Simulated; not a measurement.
A relaxation computed with an electronic-structure code, from input to last step.

```yaml
crystal:
  lattice:
    - [2.967631908, 0.0, 0.0]
    - [-1.483815954, 2.5700446214, 0.0]
    - [0.0, 0.0, 5.0262370409]
  atoms:
    - { symbol: As, position: [0.3333333333, 0.6666666667, 0.25] }
    - { symbol: As, position: [0.6666666667, 0.3333333333, 0.75] }
basis:
  ecutwfc: 420
kpoints:
  mp_grid: { grid: [12, 12, 8] }
hamiltonian:
  xc: pbe
scf:
  occupations: { method: gaussian, width: 0.1 }
output:
  forces: true
  stress: true
  eigenvalues: true
relax:
  adjacent_minimum: "off"
  f_tol: 0.025
  max_steps: 70
  cell: { stress_tol: 0.12 }
```

```bash
dft run input.yaml --threads 2 --pin off --max-ram 5120MiB --backend cpu --events-out ev --progress --plain --runs-dir out
```

Method: DFT PBE, scalar-relativistic, plane waves, PAW.

Of 4 frames 4 are shown, positions in Å and forces in eV/Å; the SCF threshold varies from step to step. Steps run on the plane waves of an earlier cell, with a Pulay correction in the pressure. The basis is chosen afresh for the last frame, the zero of the energies, and can be on the way; energy and pressure step there, also at an unchanged geometry.

```xyz
2
Lattice="2.9676 0.0000 0.0000 -1.4838 2.5700 0.0000 0.0000 0.0000 5.0262" Properties=species:S:1:pos:R:3:forces:R:3 pbc="T T T" step=1 free_energy_over_end_meV_per_atom=1.40 pressure_GPa=0.51
As    0.0000    1.7134    1.2566    0.0000    0.0000    0.0000
As    1.4838    0.8567    3.7697    0.0000    0.0000    0.0000
2
Lattice="2.9935 0.0000 0.0000 -1.4968 2.5925 0.0000 0.0000 0.0000 4.9870" Properties=species:S:1:pos:R:3:forces:R:3 pbc="T T T" step=2 free_energy_over_end_meV_per_atom=0.13 pressure_GPa=-0.34
As    0.0000    1.7283    1.2467    0.0000    0.0000    0.0000
As    1.4968    0.8642    3.7402    0.0000    0.0000    0.0000
2
Lattice="2.9910 0.0000 0.0000 -1.4955 2.5903 0.0000 0.0000 0.0000 4.9712" Properties=species:S:1:pos:R:3:forces:R:3 pbc="T T T" step=3 free_energy_over_end_meV_per_atom=0.02 pressure_GPa=0.02
As    0.0000    1.7268    1.2428    0.0000    0.0000    0.0000
As    1.4955    0.8634    3.7284    0.0000    0.0000    0.0000
2
Lattice="2.9910 0.0000 0.0000 -1.4955 2.5903 0.0000 0.0000 0.0000 4.9712" Properties=species:S:1:pos:R:3:forces:R:3 pbc="T T T" step=4 free_energy_over_end_meV_per_atom=0.00 pressure_GPa=0.03
As    0.0000    1.7268    1.2428    0.0000    0.0000    0.0000
As    1.4955    0.8634    3.7284    0.0000    0.0000    0.0000
```

It took 3.5 s on 2 threads of Intel(R) Xeon(R) 6975P-C (Granite Rapids) (shared host), peak memory 0.48 GiB.